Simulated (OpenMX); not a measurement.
Crystal: YN.

```
Y N
1.0
     0.00000    2.64799    2.64799
     2.64799    0.00000    2.64799
     2.64799    2.64799    0.00000
Y N
1 1
Direct
  0.00642 0.00506 0.99128
  0.24980 0.25793 0.24602
```

The cell comes from a database or a generator and needn't be the stable form of this composition.

The cell isn't the ideal one: atoms moved at random, drawn with an rms of 0.05 Å.

Base run:

* Program: OpenMX 3.8.5
* Functional: PBE
* Potentials or basis: OpenMX 2013 PBE set, Y8.0-s3p2d2, N6.0-s2p2d1, grid cutoff 400 Ry
* k mesh: 9 × 9 × 9
* Occupations: fermi-dirac, width 0.05 eV
* Spin: no spin polarisation

Its results: band gap on the k mesh 2.19 eV, indirect (least direct gap 2.19 eV); pressure -0.2 GPa; largest force 0.158 eV/Å.

**Question.** The run is repeated on the same cell with these changes: k mesh from 9 × 9 × 9 to 7 × 7 × 7. What comes out?

**Answer.** Band gap on the k mesh 2.27 eV, indirect (least direct gap 2.28 eV); pressure -0.2 GPa; largest force 0.158 eV/Å.

Caveats: an odd mesh through Γ misses points on the zone boundary, where band edges often lie; the basis of atomic orbitals isn't converged, which shifts pressures, moduli and gaps.

Timing: of two timed runs behind this (PBE single point; inputs of 2 atoms), the shorter took 70 s of wall time and the longer 73 s, on one thread of Arm Neoverse V1 or Arm Neoverse V2. Launch command: `openmx YN.dat -nt 1 > YN.std`. The hosts were shared, so the times are rough.
